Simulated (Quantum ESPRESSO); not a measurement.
Runs of Quantum ESPRESSO 7.5 on CuCl. It takes space group P6_3mc (No. 186, hexagonal). Conventional cell: a = 3.910 Å, b = 3.910 Å, c = 6.420 Å, α = 90.00°, β = 90.00°, γ = 120.00°. Around Cu (site symmetry 3m) lie 4 Cl at 2.38 to 2.47 Å. Around Cl (site symmetry 3m) lie 4 Cu at 2.38 to 2.47 Å. 

```tsv
level	potentials or basis	form of the LDA correlation	pressure (GPa)	largest force (eV/Å)
LDA	GBRV 1.5 LDA	PZ81	(a)	0.02
BLYP	GBRV 1.5 PBE	-	0.7	0.08
WC	GBRV 1.5 PBE	-	-5.9	0.04
PBEsol	GBRV 1.5 PBEsol	-	-5.9	(b)
```

Alike in all rows: task dielectric tensor; no spin polarisation; cell as given; k mesh 6 × 6 × 2, shifted; cutoff (eV) 762; smearing fermi-dirac 0.05 eV; the mesh is coarse, so values aren't converged.

Task: Estimate the missing entries.

Result: (a) -8.5; (b) 0.03.

Caveats: all runs use coarse meshes; the cell is more than 3 GPa from zero pressure, which shifts response properties (some runs); the potentials were made for another functional, which shifts forces and pressure (some runs).

Time and hardware: 4 timed runs behind this (inputs of 4 atoms) took 17 to 22 min of wall time each, on one thread of Intel Xeon at 2.5 GHz (Skylake/Cascade Lake). The hosts were shared, so the times are rough.
